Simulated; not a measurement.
## Trial structures of CrWN2: starts and ends

Computed with an electronic-structure code, DFT PBE, scalar-relativistic, plane waves, PAW. All cells share a 420 eV cutoff and Γ-centred k meshes spaced at most about 0.3 Å⁻¹ (about 0.25 or finer for metals, 2π included). Collinear spin in cells that started with moments and kept them past the coarse steps, no spin elsewhere.

Each guess was relaxed in cell and atoms at zero pressure, within the symmetry of its start. Temperature and zero-point effects are left out. Coordination counts N atoms around Cr and W (those within 1.25 times the shortest such distance or 1.15 times the sum of covalent radii, 1.27 where that leaves under three).

```tsv
guess	made from	start group	V start (Å³/atom)	end group	V end (Å³/atom)	coordination at the end	gap on mesh (eV)	largest moment (μB)	E over the lowest end (meV/atom)
1	a Materials Project cell	R3m	9.4	R3m	9.6	Cr 6, W 6	0	2.0	32
2	random cell	P-3m1	15.3	P-3m1	9.2	Cr 6, W 6	0	0.0	0
3	random cell	I4/mmm	14.7	I4/mmm	11.8	Cr 4, W 4	0	1.8	330
4	random cell	P4/mmm	13.1	?	?	?	?	?	?
```

Guess 4 as it starts:

```
CELL_PARAMETERS angstrom
3.86021 0.00000 0.00000
0.00000 3.86021 0.00000
0.00000 0.00000 3.51751
ATOMIC_POSITIONS crystal
Cr 0.00000 0.00000 0.00000
W 0.50000 0.50000 0.50000
N 0.00000 0.00000 0.50000
N 0.50000 0.50000 0.00000
```

Q: Predict the end of this guess and its energy over the lowest end.

A: It ends in Cr and W ordered on rock salt sites, space group P4/mmm (No. 123), with a = 3.031 Å, c = 4.213 Å, 9.7 Å³/atom and no gap; its coordination is Cr 6, W 6, with moments up to 2.2 μB. It lies 223 meV/atom over the lowest end, above guess 1 and below guess 3. Counting N atoms around Cr and W, this end and the lowest (guess 2) both have Cr 6, W 6.

```cif
data_structure
_symmetry_space_group_name_H-M 'P4/mmm'
_symmetry_Int_Tables_number 123
_cell_length_a 3.0307
_cell_length_b 3.0307
_cell_length_c 4.2131
_cell_angle_alpha 90.000
_cell_angle_beta 90.000
_cell_angle_gamma 90.000
_cell_volume 38.70
loop_
_atom_site_label
_atom_site_type_symbol
_atom_site_symmetry_multiplicity
_atom_site_Wyckoff_symbol
_atom_site_fract_x
_atom_site_fract_y
_atom_site_fract_z
_atom_site_occupancy
Cr1 Cr 1 a 0.00000 0.00000 0.00000 1
W1 W 1 d 0.50000 0.50000 0.50000 1
N1 N 1 b 0.00000 0.00000 0.50000 1
N2 N 1 c 0.50000 0.50000 0.00000 1
```

Energies over the elements count from the elements' standard structures at the same level (N₂ as a molecule), with no fitted energy shifts.

Q: Is the lowest end bound against the elements?

A: Yes: its formation energy is −0.32 eV/atom. A negative formation energy is needed for stability but isn't enough: competing phases decide.

These runs have no spin–orbit coupling, which can matter for W. Another magnetic order may lie lower. Cells relaxed within their symmetry can be saddle points. Some candidate types were left out of the draw beforehand, so a known form may be missing.

Time and hardware: 4 of the runs behind this (PBE cell relaxation; inputs of 4 atoms) took 3.3 to 28 min of wall time each, on one thread of Arm Neoverse V2. Launch command: `dft run input.yaml --threads 1 --pin off --max-ram 2560MiB --backend cpu --events-out ev --progress --plain --runs-dir out`. The hosts were shared, so the times are rough. The program was a development build.
